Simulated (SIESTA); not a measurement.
A run of SIESTA 5.4.2:

TiSeS.fdf

```
SystemName                      TiSeS
SystemLabel                     TiSeS
NumberOfSpecies                 3
NumberOfAtoms                   3
%block ChemicalSpeciesLabel
  1  34 Se
  2  22 Ti
  3  16 S
%endblock ChemicalSpeciesLabel

LatticeConstant                 1.0 Ang
%block LatticeVectors
     3.4882679803     0.0000000000     0.0000000000
    -1.7441339901     3.0209286861     0.0000000000
     0.0000000000     0.0000000000     6.1818937500
%endblock LatticeVectors
AtomicCoordinatesFormat         Fractional
%block AtomicCoordinatesAndAtomicSpecies
     0.6666666667     0.3333333333     0.2432106800  1  Se
     0.3333333333     0.6666666667     0.9859768000  2  Ti
     0.0000000000     0.0000000000     0.7708135100  3  S
%endblock AtomicCoordinatesAndAtomicSpecies

%block kgrid.MonkhorstPack
    9   0   0  0.0
    0   9   0  0.0
    0   0   5  0.0
%endblock kgrid.MonkhorstPack
XC.Functional                   GGA
XC.Authors                      PBEsol
PAO.BasisSize                   SZ
PAO.EnergyShift                 0.003 Ry
Mesh.Cutoff                     800 Ry
OccupationFunction              FD
ElectronicTemperature           0.05 eV
MaxSCFIterations                120
SCF.MustConverge                false
SCF.Mixer.Method                Pulay
SCF.Mixer.Weight                0.25
SCF.Mixer.History               8
SCF.DM.Tolerance                5.0e-05
SCF.H.Tolerance                 1.0e-03 eV
WriteForces                     true
Charge.Mulliken                 end
BandLinesScale                  ReciprocalLatticeVectors
%block BandLines
    1    0.000000   0.000000   0.000000  \Gamma
   12    0.500000   0.000000   0.000000  M
    7    0.333333   0.333333   0.000000  K
   13    0.000000   0.000000   0.000000  \Gamma
    6    0.000000   0.000000   0.500000  A
   12    0.500000   0.000000   0.500000  L
    7    0.333333   0.333333   0.500000  H
   13    0.000000   0.000000   0.500000  A
    1    0.500000   0.000000   0.500000  L
    6    0.500000   0.000000   0.000000  M
    1    0.333333   0.333333   0.000000  K
    6    0.333333   0.333333   0.500000  H
%endblock BandLines
```

Potentials or basis: PseudoDojo 0.4 standard (PBEsol files), SZ (energy shift 0.003 Ry).

The run is started by

```console
$ siesta < TiSeS.fdf > TiSeS.out 2>&1
```

Hardware: 1 thread of Intel(R) Xeon(R) Platinum 8259CL CPU @ 2.50GHz (Skylake/Cascade Lake), on a shared host.

**Question.** How long does it take, and how much memory?

**Answer.** Wall time 31 s on 1 thread of Intel(R) Xeon(R) Platinum 8259CL CPU @ 2.50GHz (Skylake/Cascade Lake), with other jobs on the host, peak memory 0.28 GiB. Counts: scf iterations 14, k points 203, bands 23.
